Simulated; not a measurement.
input.yaml

```yaml
crystal:
  lattice:
    - [0.0, 2.8035687663, 2.8035687663]
    - [2.8035687663, 0.0, 2.8035687663]
    - [2.8035687663, 2.8035687663, 0.0]
  atoms:
    - { symbol: Hg, position: [0.0, 0.0, 0.0] }
    - { symbol: F, position: [0.25, 0.25, 0.25] }
    - { symbol: F, position: [0.75, 0.75, 0.75] }
basis:
  ecutwfc: 420
kpoints:
  mp_grid: { grid: [8, 8, 8] }
  band_path:
    path:
      - [[0.0, 0.0, 0.0], [0.5, 0.0, 0.5], [0.625, 0.25, 0.625]]
      - [[0.375, 0.375, 0.75], [0.0, 0.0, 0.0], [0.5, 0.5, 0.5], [0.5, 0.25, 0.75], [0.5, 0.0, 0.5]]
    npoints: 10
hamiltonian:
  xc: pbe
  dispersion: d3bj
scf:
  occupations: { method: gaussian, width: 0.02 }
output:
  forces: true
  stress: true
  eigenvalues: true
  populations: true
  dos: { projected: true, de: 0.02 }
  bader: false
  write_density: true
  write_potential: true
  elf: true
  volumetric_format: npy
magnetization:
  noncollinear: true
  spin_orbit: true
```

Run as
```bash
dft run input.yaml --threads 1 --pin off --max-ram 2560MiB --backend cpu --events-out ev --progress --plain --runs-dir out
```

These are results of an electronic-structure code, DFT PBE+D3(BJ), spin-orbit coupling, plane waves, PAW, not measurements.

Abridged output:

```
Pseudopotentials: kind: paw_fr
Pseudopotential: Hg, paw_fr, valence charge 20, recommended cutoff 420 eV (normal)#standard-fr
Pseudopotential: F, paw_fr, valence charge 7, recommended cutoff 420 eV (normal)#standard-fr
Functional definition: PBE
non-collinear run that drives no moment, with spin-orbit: no starting moment large enough to seed its density (crystal.atoms[].spin), no starting occupations that ask for one, no magnetisation constraint and no magnetic field, so the semilocal B_xc is pinned to zero
Crystal: 3 atoms, lattice volume = 44.072 Å³
Basis set: ecut = 420 eV, 869 PW (Γ), exchange–correlation on 54×54×54 points (8 copies of the dense FFT grid, shifted against one another)
Bands: 42, of which v1, the nominal top of the filled ones, is band 34 counted from 1 (33 counted from 0)
Symmetry: 48 space group operations + 48 with time reversal
Magnetic group: BNS 225.117 (UNI 1619), of the structure as read, at distance tolerance 3.5e-5 Å
k-points: 29 of 512
Projection manifold: j_resolved (fully-relativistic pseudo-atomic orbitals)
Initial density: superposition of atomic densities (chi_scale 0.1, normalization cell, long waves kept (reshape's long-wave potential 0.01 eV rms))
Initial wavefunctions: pseudopotential atomic-orbital guess
Functional: x = pbe(κ = 0.804, μ = 0.21951497), c = pbe(β = 0.06672455)
SCF iter   1: F=—  HF=-15474.536529 eV  |F-HF|=—  |Δ(HF+E_count)|=         —  Δρ=2.01e-1  dr2=1.65e1  dr2_m=0.00e0 (ungated) ethr=3.10e-3  |M|=0.00e0 ∫|m|=0.00e0 μB  |m|>n=0.0e0 m-floor=0.0e0 τ_xc=0.0e0  β_m=0.30  ⟨swp⟩=7.5  Hψ=2849  notcnv=0
SCF iter   2: F=—  HF=-15469.939961 eV  |F-HF|=—  |Δ(HF+E_count)|=    4.60e0  Δρ=5.23e-2  dr2=6.82e-1  dr2_m=0.00e0 (ungated) ethr=3.10e-3  |M|=0.00e0 ∫|m|=0.00e0 μB  |m|>n=0.0e0 m-floor=0.0e0 τ_xc=0.0e0  β_m=0.30  ⟨swp⟩=3.6  Hψ=1355  notcnv=0  defer=108
SCF iter   3: F=—  HF=-15469.808145 eV  |F-HF|=—  |Δ(HF+E_count)|=   1.32e-1  Δρ=2.75e-2  dr2=1.32e-1  dr2_m=0.00e0 (ungated) ethr=2.01e-3  |M|=0.00e0 ∫|m|=0.00e0 μB  |m|>n=0.0e0 m-floor=0.0e0 τ_xc=0.0e0  β_m=0.43  ⟨swp⟩=3.0  Hψ=1159  notcnv=0  defer=110
SCF iter   4: F=—  HF=-15469.830837 eV  |F-HF|=—  |Δ(HF+E_count)|=   2.27e-2  Δρ=1.05e-2  dr2=1.23e-2  dr2_m=0.00e0 (ungated) ethr=3.89e-4  |M|=0.00e0 ∫|m|=0.00e0 μB  |m|>n=0.0e0 m-floor=0.0e0 τ_xc=0.0e0  β_m=0.61  ⟨swp⟩=2.0  Hψ=1088  notcnv=0  defer=110
SCF iter   5: F=—  HF=-15469.841080 eV  |F-HF|=—  |Δ(HF+E_count)|=   1.02e-2  Δρ=7.01e-4  dr2=2.28e-4  dr2_m=0.00e0 (ungated) ethr=3.61e-5  |M|=0.00e0 ∫|m|=0.00e0 μB  |m|>n=0.0e0 m-floor=0.0e0 τ_xc=0.0e0  β_m=0.77  ⟨swp⟩=2.0  Hψ=1096  notcnv=0  defer=110
SCF iter   6: F=—  HF=-15469.841023 eV  |F-HF|=—  |Δ(HF+E_count)|=   5.71e-5  Δρ=7.27e-5  dr2=1.22e-6  dr2_m=0.00e0 (ungated) ethr=6.70e-7  |M|=0.00e0 ∫|m|=0.00e0 μB  |m|>n=0.0e0 m-floor=0.0e0 τ_xc=0.0e0  β_m=0.81  ⟨swp⟩=2.3  Hψ=815  notcnv=0  defer=110
SCF iter   7: F=—  HF=-15469.841018 eV  |F-HF|=—  |Δ(HF+E_count)|=   4.34e-6  Δρ=1.22e-5  dr2=4.92e-8  dr2_m=0.00e0 (ungated) ethr=2.94e-10  |M|=0.00e0 ∫|m|=0.00e0 μB  |m|>n=0.0e0 m-floor=0.0e0 τ_xc=0.0e0  β_m=0.91  ⟨swp⟩=14.4  Hψ=4620  notcnv=0
SCF iter   8: F=-15469.841018 eV  HF=-15469.841018 eV  |F-HF|=2.46e-10  |Δ(HF+E_count)|=   1.60e-9  Δρ=8.28e-7  dr2=4.17e-10  dr2_m=0.00e0 (ungated) ethr=1.45e-10  |M|=0.00e0 ∫|m|=0.00e0 μB  |m|>n=0.0e0 m-floor=0.0e0 τ_xc=0.0e0  ⟨swp⟩=5.3  Hψ=3338  notcnv=0
SCF 1 converged in 8 iterations: F = -15469.841018 eV  dr2 = 4.17e-10
SCF converged after 8 iterations
Magnetization: |M| = 0.0000 μB, M = (+0.0000, +0.0000, +0.0000) μB
Absolute magnetization: 0.0000 μB (∫|m|)
  site 0: m = (+0.0000, +0.0000, +0.0000) μB, |m| = 0.0000 μB  (R = 1.00 Å)
  site 1: m = (+0.0000, +0.0000, +0.0000) μB, |m| = 0.0000 μB  (R = 1.00 Å)
  site 2: m = (+0.0000, +0.0000, +0.0000) μB, |m| = 0.0000 μB  (R = 1.00 Å)
Free energy (F): -15469.841018 eV
Harris-Foulkes:  -15469.841018 eV  (|F-HF|=2.46e-10)
Internal energy: -15469.841018 eV  (E = F + TS)
E sigma→0 (E₀):  -15469.841018 eV
Fermi energy:    6.993563 eV
--- Per-component energies (eV) ---
  E_band       = -509.337874
  E_kinetic    = 1012.524842
  E_local      = -3882.369219  (includes V_loc(G=0)·N_el)
  E_nonlocal   = 208.999092
  E_hartree    = 1589.480241
  E_xc         = -377.080285
  E_vxc        = -462.962513  (∫ρ·V_xc dr)
  E_paw        = -10375.333057  (= ΣΔE_a)
  E_vpaw       = -564.495248  (= ΣTr[D̂ρ^β])
  E_aug_tail   = 0.004737  (compensation charges beyond the density's cutoff)
  E_ewald      = -3645.585545
  E_disp       = -0.481825  (pairwise vdW)
  E_smearing   =  0.000000  (= −TS)
--- Forces (eV/Å), atoms counted from 1 ---
  atom   1  Hg     0.00000000     0.00000000     0.00000000
  atom   2  F      0.00000000     0.00000000     0.00000000
  atom   3  F      0.00000000     0.00000000     0.00000000
--- Stress (GPa, compression-positive) ---
       -0.166363       0.000000       0.000000
        0.000000      -0.166363       0.000000
        0.000000       0.000000      -0.166363
  P = ⅓ Tr σ = -0.1664 GPa (-1.664 kbar)
--- Band table (eV; the first three rows and the last of 29) ---
  k-point 0: bands = ["-104.6219", "-104.6219", "-66.7446", "-66.7446", "-48.5375", "-48.5375", "-48.5375", "-48.5375", "-14.5042", "-14.5042", "-13.6761", "-13.6761", "1.0070", "1.0070", "1.0070", "1.0070", "1.7720", "1.7720", "3.2185", "3.2185", "3.2185", "3.2185", "4.9376", "4.9376", "5.0623", "5.0623", "5.0623", "5.0623", "6.2762", "6.2762", "6.2762", "6.2762", "6.7228", "6.7228", "7.2643", "7.2643", "16.6629", "16.6629", "18.6371", "18.6371", "18.6371", "18.6371"]
  k-point 1: bands = ["-104.6219", "-104.6219", "-66.7446", "-66.7446", "-48.5378", "-48.5378", "-48.5376", "-48.5376", "-14.4648", "-14.4648", "-13.7081", "-13.7081", "1.0450", "1.0450", "1.1350", "1.1350", "1.8789", "1.8789", "3.1709", "3.1709", "3.2203", "3.2203", "4.4956", "4.4956", "4.9330", "4.9330", "5.0378", "5.0378", "6.1474", "6.1474", "6.2199", "6.2199", "6.6383", "6.6383", "7.9314", "7.9314", "16.4743", "16.4743", "18.0929", "18.0929", "18.8377", "18.8377"]
  k-point 2: bands = ["-104.6219", "-104.6219", "-66.7447", "-66.7447", "-48.5386", "-48.5386", "-48.5378", "-48.5378", "-14.3588", "-14.3588", "-13.7948", "-13.7948", "1.1290", "1.1290", "1.4653", "1.4653", "2.1459", "2.1459", "3.1308", "3.1308", "3.2775", "3.2775", "3.7382", "3.7382", "4.7148", "4.7148", "4.8972", "4.8972", "5.6378", "5.6378", "6.1217", "6.1217", "6.5553", "6.5553", "9.1741", "9.1741", "15.6703", "15.6703", "18.0768", "18.0768", "19.3480", "19.3480"]
  k-point 28: bands = ["-104.6219", "-104.6219", "-66.7449", "-66.7449", "-48.5396", "-48.5396", "-48.5390", "-48.5390", "-14.0481", "-14.0481", "-14.0392", "-14.0392", "1.5820", "1.5820", "1.7504", "1.7504", "2.2967", "2.2967", "2.6655", "2.6655", "3.2074", "3.2074", "3.7405", "3.7405", "4.3266", "4.3266", "4.9859", "4.9859", "5.1307", "5.1307", "5.3348", "5.3348", "6.3203", "6.3203", "11.4667", "11.4667", "16.0836", "16.0836", "17.2510", "17.2510", "17.2981", "17.2981"]
--- Löwdin populations: 3 sites ---
  site symbol q [e]
     0     Hg     18.5687
     1      F      7.6455
     2      F      7.6455
  spilling = 0.004127 (of n_electrons = 34.000000)
```

Self-consistency was reached.

The run took 45 s on 1 thread of Arm Neoverse N1, on a shared host, peak memory 0.42 GiB.